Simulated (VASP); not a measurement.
Set up this calculation in VASP 6.6.1, as the native input.

```
Task                   : relaxation of cell and atoms
Functional             : PBE
Dispersion             : D3(BJ)
Potentials or basis    : VASP PAW PBE potentials, release 64 (In_d, Pt)
Cutoff                 : 600 eV
k mesh                 : 12 × 12 × 12
Occupations            : gaussian, width 0.1 eV
Spin                   : no spin polarisation
Dipole correction      : no
Further INCAR settings : ALGO = Fast; EDIFF = 1e-07; IBRION = 2; EDIFFG = -0.02; NSW = 70; ISIF = 3
```

The structure of In2Pt lies in POSCAR:

```
In2Pt
1.0
    0.0000000000      3.2434701582      3.2434701582
    3.2434701582      0.0000000000      3.2434701582
    3.2434701582      3.2434701582      0.0000000000
In Pt
2 1
Direct
    0.2500000000      0.2500000000      0.2500000000
    0.7500000000      0.7500000000      0.7500000000
    0.0000000000      0.0000000000      0.0000000000
```

The cell comes from a database or a generator and needn't be the stable form of this composition.

These files were run (other wordings do the same):

INCAR

```
PREC = Accurate
ENCUT = 600
EDIFF = 1E-7
ISMEAR = 0
SIGMA = 0.1
LREAL = False
LASPH = True
NELM = 100
ALGO = Fast
ISIF = 3
LWAVE = False
LCHARG = False
GGA = PE
IVDW = 12
IBRION = 2
NSW = 70
EDIFFG = -0.02
```

KPOINTS

```
Automatic mesh
0
Gamma
  12 12 12
```

Potentials or basis: VASP PAW PBE potentials, release 64 (In_d, Pt).

Run with:

```sh
$ cat potpaw_PBE.64/In_d/POTCAR potpaw_PBE.64/Pt/POTCAR > POTCAR
$ mpirun -np 1 vasp_std > vasp.out
```

It gave:

```yaml
Relaxed_volume: 21.87 Å³/atom
Relaxed_cell: a = 4.527 Å, b = 4.527 Å, c = 4.527 Å, α = 60.00°, β = 60.00°, γ = 60.00°
Space_group_after_relaxing_to_0.05_Å: Fm-3m (No. 225)
Energy_gained_by_relaxing: 10.5 meV/atom
Ionic_steps: 3
Pressure_after_relaxing: 0.0 GPa
Band_gap_on_the_k_mesh: none (metal or under the smearing width)
Dispersion_energy_per_atom: -0.448 eV
```

Caveat: pairwise dispersion overbinds metals, which lowers pressure and volume.

Wall time 4.4 min on 1 thread of Intel(R) Xeon(R) 6975P-C (Granite Rapids), with other jobs on the host, peak memory 0.35 GiB.
